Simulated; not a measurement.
A plane-wave DFT run (scalar-relativistic PAW potentials unless the input names others): input and command.

```yaml
crystal:
  lattice:
    - [4.2344268535, 0.0, 0.0]
    - [-2.1172134267, 3.6671212256, 0.0]
    - [0.0, 0.0, 6.8784705994]
  atoms:
    - { symbol: Mg, position: [0.0, 0.0, 0.5] }
    - { symbol: Mg, position: [0.0, 0.0, 0.0] }
    - { symbol: Te, position: [0.3333333333, 0.6666666667, 0.25] }
    - { symbol: Te, position: [0.6666666667, 0.3333333333, 0.75] }
basis:
  ecutwfc: 420
kpoints:
  mp_grid: { grid: [6, 6, 4] }
hamiltonian:
  xc: pbe
  pseudopotentials: { kind: paw_fr }
scf:
  occupations: { method: gaussian, width: 0.02 }
  convergence: { dr2_threshold: 1.0e-11 }
output:
  forces: true
  eigenvalues: true
  stress: true
magnetization:
  noncollinear: true
  spin_orbit: true
```

```bash
dft run input.yaml --threads 1 --pin off --max-ram 2560MiB --backend cpu --events-out ev --progress --plain --runs-dir out
```

Abridged log:
```
Basis set: ecut = 420 eV, 2093 PW (Γ), exchange–correlation on 60×60×96 points (8 copies of the dense FFT grid, shifted against one another)
Bands: 64, of which v1, the nominal top of the filled ones, is band 52 counted from 1 (51 counted from 0)
Symmetry: 24 space group operations + 24 with time reversal
k-points: 21 of 144
SCF iter   1: F=—  HF=-17816.384291 eV  |F-HF|=—  |Δ(HF+E_count)|=         —  Δρ=2.85e-2  dr2=5.07e-1  dr2_m=0.00e0 (ungated) ethr=3.10e-3  |M|=0.00e0 ∫|m|=0.00e0 μB  |m|>n=0.0e0 m-floor=0.0e0 τ_xc=0.0e0  β_m=0.30  ⟨swp⟩=10.8  Hψ=3849  notcnv=0  defer=2
spin=Noncollinear: Resta preconditioning applied to the charge; magnetization (m_x, m_y, m_z) channels mix plain (no charge-response kernel on spin).
SCF iter   2: F=—  HF=-17816.332682 eV  |F-HF|=—  |Δ(HF+E_count)|=   5.16e-2  Δρ=2.00e-2  dr2=2.60e-1  dr2_m=0.00e0 (ungated) ethr=9.75e-4  |M|=0.00e0 ∫|m|=0.00e0 μB  |m|>n=0.0e0 m-floor=0.0e0 τ_xc=0.0e0  β_m=0.62  ⟨swp⟩=2.0  Hψ=837  notcnv=0  defer=132
SCF iter   3: F=—  HF=-17816.340590 eV  |F-HF|=—  |Δ(HF+E_count)|=   7.91e-3  Δρ=3.21e-3  dr2=1.35e-2  dr2_m=0.00e0 (ungated) ethr=4.99e-4  |M|=0.00e0 ∫|m|=0.00e0 μB  |m|>n=0.0e0 m-floor=0.0e0 τ_xc=0.0e0  β_m=0.78  ⟨swp⟩=3.0  Hψ=1222  notcnv=0  defer=132
SCF iter   4: F=—  HF=-17816.343319 eV  |F-HF|=—  |Δ(HF+E_count)|=   2.73e-3  Δρ=7.76e-4  dr2=6.04e-4  dr2_m=0.00e0 (ungated) ethr=2.59e-5  |M|=0.00e0 ∫|m|=0.00e0 μB  |m|>n=0.0e0 m-floor=0.0e0 τ_xc=0.0e0  β_m=0.79  ⟨swp⟩=2.2  Hψ=892  notcnv=0  defer=132
SCF iter   5: F=—  HF=-17816.343546 eV  |F-HF|=—  |Δ(HF+E_count)|=   2.27e-4  Δρ=2.65e-4  dr2=8.40e-5  dr2_m=0.00e0 (ungated) ethr=1.16e-6  |M|=0.00e0 ∫|m|=0.00e0 μB  |m|>n=0.0e0 m-floor=0.0e0 τ_xc=0.0e0  β_m=0.83  ⟨swp⟩=2.0  Hψ=984  notcnv=0  defer=132
SCF iter   6: F=—  HF=-17816.343606 eV  |F-HF|=—  |Δ(HF+E_count)|=   6.00e-5  Δρ=8.14e-5  dr2=7.64e-6  dr2_m=0.00e0 (ungated) ethr=1.61e-7  |M|=0.00e0 ∫|m|=0.00e0 μB  |m|>n=0.0e0 m-floor=0.0e0 τ_xc=0.0e0  β_m=0.91  ⟨swp⟩=2.0  Hψ=893  notcnv=0  defer=132
SCF iter   7: F=—  HF=-17816.343619 eV  |F-HF|=—  |Δ(HF+E_count)|=   1.32e-5  Δρ=1.87e-5  dr2=7.83e-7  dr2_m=0.00e0 (ungated) ethr=1.47e-8  |M|=0.00e0 ∫|m|=0.00e0 μB  |m|>n=0.0e0 m-floor=0.0e0 τ_xc=0.0e0  β_m=0.96  ⟨swp⟩=2.2  Hψ=858  notcnv=0  defer=132
SCF iter   8: F=—  HF=-17816.343585 eV  |F-HF|=—  |Δ(HF+E_count)|=   3.45e-5  Δρ=2.80e-6  dr2=1.21e-8  dr2_m=0.00e0 (ungated) ethr=1.51e-9  |M|=0.00e0 ∫|m|=0.00e0 μB  |m|>n=0.0e0 m-floor=0.0e0 τ_xc=0.0e0  β_m=0.98  ⟨swp⟩=2.0  Hψ=814  notcnv=0  defer=132
SCF iter   9: F=—  HF=-17816.343585 eV  |F-HF|=—  |Δ(HF+E_count)|=   2.58e-9  Δρ=1.09e-6  dr2=2.15e-9  dr2_m=0.00e0 (ungated) ethr=2.33e-11  |M|=0.00e0 ∫|m|=0.00e0 μB  |m|>n=0.0e0 m-floor=0.0e0 τ_xc=0.0e0  β_m=0.99  ⟨swp⟩=2.0  Hψ=1114  notcnv=0  defer=132
SCF iter  10: F=—  HF=-17816.343585 eV  |F-HF|=—  |Δ(HF+E_count)|=  7.93e-10  Δρ=1.08e-7  dr2=1.61e-11  dr2_m=0.00e0 (ungated) ethr=4.14e-12  |M|=0.00e0 ∫|m|=0.00e0 μB  |m|>n=0.0e0 m-floor=0.0e0 τ_xc=0.0e0  β_m=0.99  ⟨swp⟩=2.0  Hψ=984  notcnv=0  defer=132
SCF iter  11: F=-17816.343585 eV  HF=-17816.343585 eV  |F-HF|=7.28e-12  |Δ(HF+E_count)|=  7.28e-12  Δρ=2.20e-8  dr2=5.44e-13  dr2_m=0.00e0 (ungated) ethr=1.00e-12  |M|=0.00e0 ∫|m|=0.00e0 μB  |m|>n=0.0e0 m-floor=0.0e0 τ_xc=0.0e0  ⟨swp⟩=13.5  Hψ=3543  notcnv=0
SCF 1 converged in 11 iterations: F = -17816.343585 eV  dr2 = 5.44e-13
SCF converged after 11 iterations
Magnetization: |M| = 0.0000 μB, M = (+0.0000, +0.0000, +0.0000) μB
Absolute magnetization: 0.0000 μB (∫|m|)
  site 0: m = (+0.0000, +0.0000, +0.0000) μB, |m| = 0.0000 μB  (R = 1.23 Å)
  site 1: m = (+0.0000, +0.0000, +0.0000) μB, |m| = 0.0000 μB  (R = 1.23 Å)
  site 2: m = (+0.0000, +0.0000, +0.0000) μB, |m| = 0.0000 μB  (R = 1.23 Å)
  site 3: m = (+0.0000, +0.0000, +0.0000) μB, |m| = 0.0000 μB  (R = 1.23 Å)
Free energy (F): -17816.343585 eV
Harris-Foulkes:  -17816.343585 eV  (|F-HF|=7.28e-12)
Internal energy: -17816.343585 eV  (E = F + TS)
E sigma→0 (E₀):  -17816.343585 eV
Fermi energy:    8.062610 eV
--- Forces (eV/Å), atoms counted from 1 ---
  atom   1  Mg     0.00000000     0.00000000     0.00000000
  atom   2  Mg     0.00000000     0.00000000     0.00000000
  atom   3  Te     0.00000000     0.00000000     0.00000000
  atom   4  Te     0.00000000     0.00000000     0.00000000
--- Stress (GPa, compression-positive) ---
        0.056981       0.000000       0.000000
        0.000000       0.056981       0.000000
        0.000000       0.000000       0.034343
  P = ⅓ Tr σ = 0.0494 GPa (0.494 kbar)
```

Apart from outputs, empty bands and the relaxation, which only the reference makes, the input differs from a reference run on usual settings in scf.convergence.dr2_threshold: not typed → 1e-11; hamiltonian.pseudopotentials: not typed → {"kind": "paw_fr"}; magnetization: not typed → {"noncollinear": true, "spin_orbit": true}. The reference, at the same geometry, ended its own course with pressure -0.01 GPa, largest force 0.000 eV/Å, gap on the mesh 0.83 eV. This run converged in 11 SCF iterations with a total energy on another zero (with these potentials totals step by a constant when spin–orbit coupling is switched, so their difference is no spin–orbit energy), pressure 0.05 GPa, largest force 0.000 eV/Å, gap on the mesh 0.60 eV.

The run took 29 s on 1 thread of Intel(R) Xeon(R) Platinum 8259CL CPU @ 2.50GHz (Skylake/Cascade Lake), with other jobs on the host, peak memory 0.66 GiB.